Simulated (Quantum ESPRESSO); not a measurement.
Here is a Quantum ESPRESSO 7.5 calculation.

pw.in

```
&CONTROL
  calculation = 'scf'
  prefix = 'pwscf'
  outdir = './tmp'
  pseudo_dir = './pseudo'
  tprnfor = .true.
  tstress = .true.
  disk_io = 'low'
/
&SYSTEM
  ibrav = 0
  celldm(1) = 8
  nat = 3
  ntyp = 2
  ecutwfc = 55
  ecutrho = 440
  nbnd = 15
  input_dft = 'revpbe'
  occupations = 'smearing'
  smearing = 'fd'
  degauss = 0.00367493
/
&ELECTRONS
  conv_thr = 6d-10
  electron_maxstep = 120
  mixing_beta = 0.9
  diagonalization = 'rmm-davidson'
/
ATOMIC_SPECIES
Ge    72.6300 ge_pbe_v1.4.uspp.F.UPF
Mg    24.3050 Mg.pbe-n-kjpaw_psl.0.3.0.UPF
CELL_PARAMETERS alat
  0.0000000000000   0.7532920764289   0.7532920764289
  0.7532920764289   0.0000000000000   0.7532920764289
  0.7532920764289   0.7532920764289   0.0000000000000
ATOMIC_POSITIONS crystal
Ge     0.0097470000   -0.0044670000   -0.0114130000
Mg     0.7558350000    0.7424230000    0.7508550000
Mg     0.2384410000    0.2590300000    0.2433210000
K_POINTS automatic
6 6 6 0 0 0
```

File scf2.in:

```
&CONTROL
  calculation = 'scf'
  prefix = 'pwscf'
  outdir = './tmp'
  pseudo_dir = './pseudo'
  tprnfor = .true.
  tstress = .true.
  disk_io = 'low'
/
&SYSTEM
  ibrav = 0
  celldm(1) = 8
  nat = 3
  ntyp = 2
  ecutwfc = 55
  ecutrho = 440
  nbnd = 15
  input_dft = 'revpbe'
  occupations = 'smearing'
  smearing = 'fd'
  degauss = 0.00367493
/
&ELECTRONS
  conv_thr = 1d-11
  electron_maxstep = 120
  mixing_beta = 0.9
  diagonalization = 'rmm-davidson'
  startingpot = 'file'
  startingwfc = 'file'
/
ATOMIC_SPECIES
Ge    72.6300 ge_pbe_v1.4.uspp.F.UPF
Mg    24.3050 Mg.pbe-n-kjpaw_psl.0.3.0.UPF
CELL_PARAMETERS alat
  0.0000000000000   0.7532920764289   0.7532920764289
  0.7532920764289   0.0000000000000   0.7532920764289
  0.7532920764289   0.7532920764289   0.0000000000000
ATOMIC_POSITIONS crystal
Ge     0.0097470000   -0.0044670000   -0.0114130000
Mg     0.7558350000    0.7424230000    0.7508550000
Mg     0.2384410000    0.2590300000    0.2433210000
K_POINTS automatic
6 6 6 0 0 0
```

Potentials or basis: SSSP 1.3 efficiency PBE.

Launch:

```bash
$ OMP_NUM_THREADS=1 pw.x -in pw.in > pw.out
$ OMP_NUM_THREADS=1 pw.x -in scf2.in > scf2.out
```

(1) Predict the band gap on the k mesh.

(2) What does it give for the largest force?

## Answers

(1) 0.07 eV, indirect (least direct gap 1.07 eV).

(2) 0.321 eV/Å.

Caveat: the potentials were made for another functional, which shifts forces and pressure.

Run time: the revPBE single point behind this (3 atoms in its input) took 3.9 min of wall time on one thread of Intel Xeon Platinum 8259CL (Skylake/Cascade Lake). The host was shared with other jobs, which can slow a run.
